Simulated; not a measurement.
## Ti2CN under changes of volume

One of the cells (9.832 Å³/atom); the others are scaled copies at fixed shape and fractional positions:

```xyz
4
Lattice="1.5136 0.8739 4.9555 -1.5136 0.8739 4.9555 0.0000 -1.7478 4.9555" Properties=species:S:1:pos:R:3 pbc="T T T"
Ti    0.0000    0.0000    3.7280
Ti    0.0000    0.0000   11.1385
N     0.0000    0.0000    7.4333
C     0.0000    0.0000    0.0000
```

The cell comes from a database or a generator and needn't be the stable form of this composition.

* Program: an electronic-structure code
* Functional: r2SCAN
* Potentials or basis: built-in PAW
* Cutoff: 500 eV (not typed: the program's choice for these potentials)
* k mesh: 10 × 10 × 10
* Occupations: fermi-dirac, width 0.05 eV
* Spin: no spin polarisation

| volume (Å³/atom) | energy over the lowest point (meV/atom) | pressure (GPa) | largest force (eV/Å) |
| --- | --- | --- | --- |
| 9.242 | 30.05 | 18.4 | 0.122 |
| 9.439 | 11.96 | 11.2 | 0.078 |
| 9.636 | 2.21 | 4.8 | 0.036 |
| 9.832 | 0.00 | -1.0 | 0.003 |
| 10.029 | 4.59 | -6.3 | 0.040 |
| 10.226 | 15.31 | -11.0 | 0.075 |
| 10.422 | ? | ? | ? |

Problem. What does the run at 10.422 Å³/atom give?

Solution. Energy over the lowest point 31.57 meV/atom; pressure -15.3 GPa; largest force 0.109 eV/Å.

Worked out: A Birch-Murnaghan fit of order 3 (a polynomial in V^(-2/3)) to the other rows has its minimum at 9.80 Å³/atom with B0 = V·E''(V) = 281 GPa and B' = 4.1 at fixed shape and positions, which overstates the stiffness. It gives 31.51 meV/atom at 10.422 Å³/atom, against the run's 31.57, and -dE/dV = -15.3 GPa, against -15.3.

Energies are extrapolated to zero smearing.

Caveats: the PAW data sets come from PBE, with cores solved anew for the run's functional, which leaves a small shift of forces and pressure.

Run times: 7 timed runs behind this (r2SCAN single point; inputs of 4 atoms) took 6.1 to 8.6 s of wall time each (median 6.7 s), on 2 threads of Arm Neoverse V1. Launch command: `dft run input.yaml --threads 2 --pin off --max-ram 5632MiB --backend cpu --events-out ev --progress --plain --runs-dir out`. The hosts were shared, so the times are rough. The program was a development build.
